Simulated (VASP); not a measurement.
# BaZrO3 (Pm-3m) in VASP: single point with PBE0

Aim: the single point of BaZrO3 with PBE0.

All numbers are computed with VASP 6.6.1; they aren't measurements. Logs are shortened: lines on timing, memory, paths and dates and some standing lists are left out, and cuts for length are marked.

### 1 The crystal as given

It takes space group Pm-3m (No. 221, cubic). Conventional cell: a = 4.189 Å, b = 4.189 Å, c = 4.189 Å, α = 90.00°, β = 90.00°, γ = 90.00°. Ba (site symmetry m-3m) has 12 O at 2.96 Å as nearest neighbours. Zr (site symmetry m-3m) has 6 O at 2.09 Å as nearest neighbours. O (site symmetry 4/mmm) is surrounded by 2 Zr at 2.09 Å.

The cell is a database's computed one.

### 2 Single point, PBE0

File POSCAR:

```
BaZrO3
1.0
    4.1893600000      0.0000000000      0.0000000000
    0.0000000000      4.1893600000      0.0000000000
    0.0000000000      0.0000000000      4.1893600000
Ba Zr O
1 1 3
Direct
    0.0000000000      0.0000000000      0.0000000000
    0.5000000000      0.5000000000      0.5000000000
    0.5000000000      0.0000000000      0.5000000000
    0.5000000000      0.5000000000      0.0000000000
    0.0000000000      0.5000000000      0.5000000000
```

File INCAR.step1:

```
ALGO = Normal ; EDIFF = 1E-5
ENCUT = 520 ; GGA = PE
ISIF = 2 ; ISMEAR = 0
LASPH = T ; LREAL = F
LWAVE = T ; NELM = 100
PREC = Accurate ; SIGMA = 0.02
```

File INCAR.step2:

```
AEXX = 0.25 ; ALGO = Normal
EDIFF = 1E-6 ; ENCUT = 520
GGA = PE ; HFRCUT = -1
ISIF = 2 ; ISMEAR = 0
ISTART = 1 ; LASPH = T
LCHARG = T ; LELF = T
LHFCALC = T ; LREAL = F
LVHAR = T ; LWAVE = F
NELM = 100 ; PREC = Accurate
PRECFOCK = Fast ; SIGMA = 0.02
```

File KPOINTS:

```
k-points
0
Gamma
  4 4 4
```

Potentials or basis: VASP PAW PBE potentials, release 64 (Ba_sv, Zr_sv, O).

Command:

```
$ cat potpaw_PBE.64/Ba_sv/POTCAR potpaw_PBE.64/Zr_sv/POTCAR potpaw_PBE.64/O/POTCAR > POTCAR
$ cp INCAR.step1 INCAR
$ mpirun -np 1 vasp_std > vasp.out
$ cp INCAR.step2 INCAR
$ mpirun -np 1 vasp_std > vasp.out
```

OUTCAR:

```text
AEXX = 0.25
   EDIFF = 1E-6
   ENCUT = 520
   GGA = PE
   ISIF = 2
   ISMEAR = 0
   ISTART = 1
   LASPH = T
   LHFCALC = T
   LREAL = F
   NELM = 100
   PREC = Accurate
   PRECFOCK = Fast

 ion  position               nearest neighbor table
   1  0.000  0.000  0.000-   3 2.96   4 2.96   5 2.96   3 2.96   5 2.96   4 2.96   5 2.96   5 2.96
                             3 2.96   4 2.96   3 2.96   4 2.96   2 3.63   2 3.63   2 3.63   2 3.63
   2  0.500  0.500  0.500-   3 2.09   4 2.09   5 2.09   4 2.09   3 2.09   5 2.09   1 3.63   1 3.63
                             1 3.63   1 3.63   1 3.63   1 3.63   1 3.63   1 3.63
   3  0.500  0.000  0.500-   2 2.09   2 2.09   1 2.96   1 2.96   1 2.96   1 2.96
   4  0.500  0.500  0.000-   2 2.09   2 2.09   1 2.96   1 2.96   1 2.96   1 2.96
   5  0.000  0.500  0.500-   2 2.09   2 2.09   1 2.96   1 2.96   1 2.96   1 2.96

  LATTYP: Found a simple cubic cell.
 ALAT       =     4.1893600000

  Lattice vectors:

 A1 = (   4.1893600000,   0.0000000000,   0.0000000000)
 A2 = (   0.0000000000,   4.1893600000,   0.0000000000)
 A3 = (   0.0000000000,   0.0000000000,   4.1893600000)

Analysis of symmetry for initial positions (statically):
=====================================================================
 Subroutine PRICEL returns:
 Original cell was already a primitive cell.

 Routine SETGRP: Setting up the symmetry group for a
 simple cubic supercell.

 Subroutine GETGRP returns: Found 48 space group operations
 (whereof 48 operations were pure point group operations)
 out of a pool of 48 trial point group operations.

The static configuration has the point symmetry O_h .

Analysis of symmetry for dynamics (positions and initial velocities):
=====================================================================
 Subroutine PRICEL returns:
 Original cell was already a primitive cell.

 Routine SETGRP: Setting up the symmetry group for a
 simple cubic supercell.

 Subroutine GETGRP returns: Found 48 space group operations
 (whereof 48 operations were pure point group operations)
 out of a pool of 48 trial point group operations.

The dynamic configuration has the point symmetry O_h .

 Subroutine INISYM returns: Found 48 space group operations
 (whereof 48 operations are pure point group operations),
 and found     1 'primitive' translations

----------------------------------------------------------------------------------------

                                     Primitive cell

  volume of cell :      73.5264

  direct lattice vectors                    reciprocal lattice vectors
     4.189360000  0.000000000  0.000000000     0.238699945  0.000000000  0.000000000
     0.000000000  4.189360000  0.000000000     0.000000000  0.238699945  0.000000000
     0.000000000  0.000000000  4.189360000     0.000000000  0.000000000  0.238699945

  length of vectors
     4.189360000  4.189360000  4.189360000     0.238699945  0.238699945  0.238699945

  position of ions in fractional coordinates (direct lattice)
     0.000000000  0.000000000  0.000000000
     0.500000000  0.500000000  0.500000000
     0.500000000  0.000000000  0.500000000
     0.500000000  0.500000000  0.000000000
     0.000000000  0.500000000  0.500000000

  ion indices of the primitive-cell ions
   primitive index   ion index
                 1           1
                 2           2
                 3           3
                 4           4
                 5           5

----------------------------------------------------------------------------------------

 KPOINTS: k-points

Automatic generation of k-mesh.
 Grid dimensions read from file:
 generate k-points for:    4    4    4

 Generating k-lattice:

  Cartesian coordinates                     Fractional coordinates (reciprocal lattice)
     0.059674986  0.000000000  0.000000000     0.250000000  0.000000000  0.000000000
     0.000000000  0.059674986  0.000000000     0.000000000  0.250000000  0.000000000
     0.000000000  0.000000000  0.059674986     0.000000000  0.000000000  0.250000000

  Length of vectors
     0.059674986  0.059674986  0.059674986

  Shift w.r.t. Gamma in fractional coordinates (k-lattice)
     0.000000000  0.000000000  0.000000000

 Subroutine IBZKPT returns following result:
 ===========================================

 Found     10 irreducible k-points:

 Following reciprocal coordinates:
            Coordinates               Weight
  0.000000  0.000000  0.000000      1.000000
  0.250000  0.000000  0.000000      6.000000
  0.500000  0.000000  0.000000      3.000000
  0.250000  0.250000  0.000000     12.000000
  0.500000  0.250000  0.000000     12.000000
  0.500000  0.500000  0.000000      3.000000
  0.250000  0.250000  0.250000      8.000000
  0.500000  0.250000  0.250000     12.000000
  0.500000  0.500000  0.250000      6.000000
  0.500000  0.500000  0.500000      1.000000
   k-points           NKPTS =     10   k-points in BZ     NKDIM =     64   number of bands    NBANDS=     24
   number of dos      NEDOS =    301   number of ions     NIONS =      5
   total plane-waves  NPLWV =  32768
   dimension x,y,z NGX =    32 NGY =   32 NGZ =   32
   dimension x,y,z NGXF=    64 NGYF=   64 NGZF=   64
   ions per type =               1   1   3
   NGX,Y,Z   is equivalent  to a cutoff of  12.70, 12.70, 12.70 a.u.
   NGXF,Y,Z  is equivalent  to a cutoff of  25.40, 25.40, 25.40 a.u.
 SYSTEM =  unknown system
   PREC   = accura    normal or accurate (medium, high low for compatibility)
   ISTART =      1    job   : 0-new  1-cont  2-samecut
   ICHARG =      0    charge: 1-file 2-atom 10-const
   ISPIN  =      1    spin polarized calculation?
   LNONCOLLINEAR =      F non collinear calculations
   LSORBIT =      F    spin-orbit coupling
   LASPH  =      T    aspherical Exc in radial PAW
   ENCUT  =  520.0 eV  38.22 Ry    6.18 a.u.   7.79  7.79  7.79*2*pi/ulx,y,z
   NELM   =    100;   NELMIN=  2; NELMDL=  0     # of ELM steps
   EDIFF  = 0.1E-05   stopping-criterion for ELM
   LREAL  =      F    real-space projection
   EDIFFG = 0.1E-04   stopping-criterion for IOM
   NSW    =      0    number of steps for IOM
   IBRION =     -1    ionic relax: 0-MD 1-quasi-New 2-CG
   NFREE  =      0    steps in history (QN), initial steepest desc. (CG)
   ISIF   =      2    stress and relaxation
   ISYM   =      3    0-nonsym 1-usesym 2-fastsym
   POTIM  = 0.5000    time-step for ionic-motion
   TEBEG  =    0.0;   TEEND  =   0.0 temperature during run
   PSTRESS=    0.0 pullay stress
   NELECT =      40.0000    total number of electrons
   NUPDOWN=      -1.0000    fix difference up-down
   EMIN   =  10.00;   EMAX   =-10.00  energy-range for DOS
   EFERMI =   0.00;   METHOD = LEGACY
   ISMEAR =     0;   SIGMA  =   0.02  broadening in eV -4-tet -1-fermi 0-gaus
   EFERMI_NEDOS =   21; number of points for ismear=-14 and -15
   IALGO  =     38    algorithm
   IMIX   =      1    mixing-type and parameters
     AMIX     =   0.40;   BMIX     =  1.00
     AMIX_MAG =   1.60;   BMIX_MAG =  1.00
  volume/ion in A,a.u.               =      14.71        99.24
  Fermi-wavevector in a.u.,A,eV,Ry     =   1.336433  2.525492 24.300724  1.786053
  Thomas-Fermi vector in A             =   2.465060
   LORBIT       =      0    0 simple, 1 ext, 2 COOP (PROOUT), +10 PAW based schemes
   GGA     = PE    functional components
   LHFCALC =     T    Hartree Fock is set to
   PRECFOCK=fast      Normal, Fast or Accurate (Low or Medium for compatibility)
   ENCUT4O =  -1.0   cutoff for four orbital integrals eV
   NKREDX  =     1    reduce k-point grid by
   NKREDY  =     1    reduce k-point grid by
   NKREDZ  =     1    reduce k-point grid by
   AEXX    =    0.2500 exact exchange contribution
   HFSCREEN=    0.0000 screening length (either q_TF or 0.3 A-1)
   HFSCREENC=   0.0000 screening length for correlation (either q_TF or 0.3 A-1)
   ENCUTFOCK=  -1.0 apply spherical cutoff to Coloumb kernel
   IVDW    =     0    specifies the selected vdW correction
   LEPSILON=     F    determine dielectric tensor
   LRPA    =     F    only Hartree local field effects (RPA)
 non-spin polarized calculation
 Gauss-broadening in eV      SIGMA  =   0.02
  energy-cutoff  :      520.00
  volume of cell :       73.53
 maximum number of plane-waves:      2000
 NGX is ok and might be reduce to    32
  NGX = 18; NGY = 18; NGZ = 18

 number of electron      40.0000001 magnetization

 Free energy of the ion-electron system (eV)
  ---------------------------------------------------
  ext. energy  EPLUGINS =         0.00000000
  ---------------------------------------------------
  free energy    TOTEN  =       -52.53153136 eV

  energy without entropy =      -52.53153136  energy(sigma->0) =      -52.53153136

 E-fermi :   2.6062     XC(G=0):  -8.4822

 val. band max:        2.3740499667   @ k =   0.5000   0.5000   0.5000
 cond. band min:       7.7995999977   @ k =   0.0000   0.0000   0.0000
 fundamental gap:      5.4255500310
 Fermi energy:         2.6061570876

 k-point     1 :       0.0000    0.0000    0.0000
  band No.  band energies     occupation
      1     -47.5556      2.00000
      2     -24.3309      2.00000
      3     -24.3309      2.00000
      4     -24.3309      2.00000
      5     -24.3192      2.00000
      6     -15.6205      2.00000
[... 16 lines left out ...]
     23       7.7996      0.00000
     24       9.2505      0.00000

 k-point     2 :       0.2500    0.0000    0.0000
  band No.  band energies     occupation
      1     -47.5536      2.00000
      2     -24.6000      2.00000
      3     -24.3259      2.00000
      4     -24.3259      2.00000
      5     -24.1717      2.00000
      6     -15.6711      2.00000
[... 16 lines left out ...]
     23       9.0844      0.00000
     24      10.1697      0.00000
[... 187 lines left out ...]
     23      11.0000      0.00000
     24      11.7370      0.00000

 k-point    10 :       0.5000    0.5000    0.5000
  band No.  band energies     occupation
      1     -47.5438      2.00000
      2     -24.6184      2.00000
      3     -24.6184      2.00000
      4     -24.6184      2.00000
      5     -24.1668      2.00000
      6     -14.2607      2.00000
[... 16 lines left out ...]
     23      10.6636      0.00000
     24      12.0248      0.00000

------------------------ aborting loop because EDIFF is reached ----------------------------------------

  FORCE on cell =-STRESS in cart. coord.  units (eV):
  Direction    XX          YY          ZZ          XY          YZ          ZX
  --------------------------------------------------------------------------------------
  -------------------------------------------------------------------------------------
  Total        0.6217015      0.6217015      0.6217015     -0.0000000     -0.0000000      0.0000000
  in kB       13.5471982     13.5471982     13.5471982     -0.0000000     -0.0000000      0.0000000
  external PRESSURE =      13.5471982 kB  Pullay stress =       0.0000000 kB

 VOLUME and BASIS-vectors are now :
 -----------------------------------------------------------------------------
  energy-cutoff  :      520.00
  volume of cell :       73.53
      direct lattice vectors                 reciprocal lattice vectors
     4.189360000  0.000000000  0.000000000     0.238699945  0.000000000  0.000000000
     0.000000000  4.189360000  0.000000000     0.000000000  0.238699945  0.000000000
     0.000000000  0.000000000  4.189360000     0.000000000  0.000000000  0.238699945

 POSITION                                       TOTAL-FORCE (eV/Angst)
 -----------------------------------------------------------------------------------
      0.00000      0.00000      0.00000         0.000000      0.000000      0.000000
      2.09468      2.09468      2.09468         0.000000      0.000000      0.000000
      2.09468      0.00000      2.09468         0.000000      0.000000      0.000000
      2.09468      2.09468      0.00000         0.000000      0.000000      0.000000
      0.00000      2.09468      2.09468         0.000000      0.000000      0.000000
 -----------------------------------------------------------------------------------
    total drift:                                0.000000      0.000001      0.000000

  FREE ENERGIE OF THE ION-ELECTRON SYSTEM (eV)
  ---------------------------------------------------
  free  energy   TOTEN  =       -52.5315313591 eV

  energy  without entropy=      -52.5315313591  energy(sigma->0) =      -52.53153136
```

Run time: 16 min. Hardware: 1 thread of Intel Xeon Platinum 8488C (Sapphire Rapids), shared host; peak memory 0.2 GiB.

What came out:

* Free energy: -52.5315 eV
* Pressure: 1.4 GPa
* Band gap on the k mesh: 5.43 eV, indirect (least direct gap 5.72 eV)

Caveat: the PAW data sets were made with another functional, which shifts forces and pressure a little; spin-orbit coupling is left out, which moves the levels of the heavy elements. A k mesh can miss the band edges.
